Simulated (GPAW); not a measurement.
A run of GPAW 26.7.0:

The input run.py:

```python
from ase.dft.bandgap import bandgap
from ase.io import read, write
from ase.units import GPa
from gpaw import GPAW, PW

atoms = read('POSCAR')
atoms.set_initial_magnetic_moments([2.0, 0.0])

calc = GPAW(mode=PW(800),
            xc='PBE',
            kpts={'size': (10, 10, 10), 'gamma': True},
            occupations={'name': 'fermi-dirac', 'width': 0.05},
            nbands=15,
            convergence={'density': 1e-05, 'energy': 1e-05},
            maxiter=150,
            txt='gpaw.txt')
atoms.calc = calc
energy = atoms.get_potential_energy()
forces = atoms.get_forces()
stress = atoms.get_stress()
calc.write('gs.gpw')
write('result.traj', atoms)
print(f'Energy: {energy:.6f} eV')
print('Forces (eV/A):')
print(forces.round(4))
print('Stress (GPa):', (stress / GPa).round(3))
print('Moments:', calc.get_magnetic_moments().round(3))
print('Fermi level:', round(calc.get_fermi_level(), 4), 'eV')
print(f'Gap: {bandgap(calc)[0]:.4f} eV, direct: {bandgap(calc, direct=True)[0]:.4f} eV')
```

The input POSCAR:

```
BeCo
1.0
    2.6060000000      0.0000000000      0.0000000000
    0.0000000000      2.6060000000      0.0000000000
    0.0000000000      0.0000000000      2.6060000000
Co Be
1 1
Direct
    0.4970770000      0.5038050000      0.5079680000
   -0.0096900000     -0.0003650000     -0.0111600000
```

Potentials or basis: GPAW PAW data sets (gpaw-data 1.2.1), pw.

Run with:

```console
$ OMP_NUM_THREADS=1 python run.py
```

Hardware: 1 thread of Arm Neoverse N1, on a shared host.

Question: Estimate the wall time of this run.

Answer: Run time: 8.5 min on 1 thread of Arm Neoverse N1, on a shared host, peak memory 0.47 GiB. Counts: scf iterations 12, plane waves 934, bands 15, k points 504.
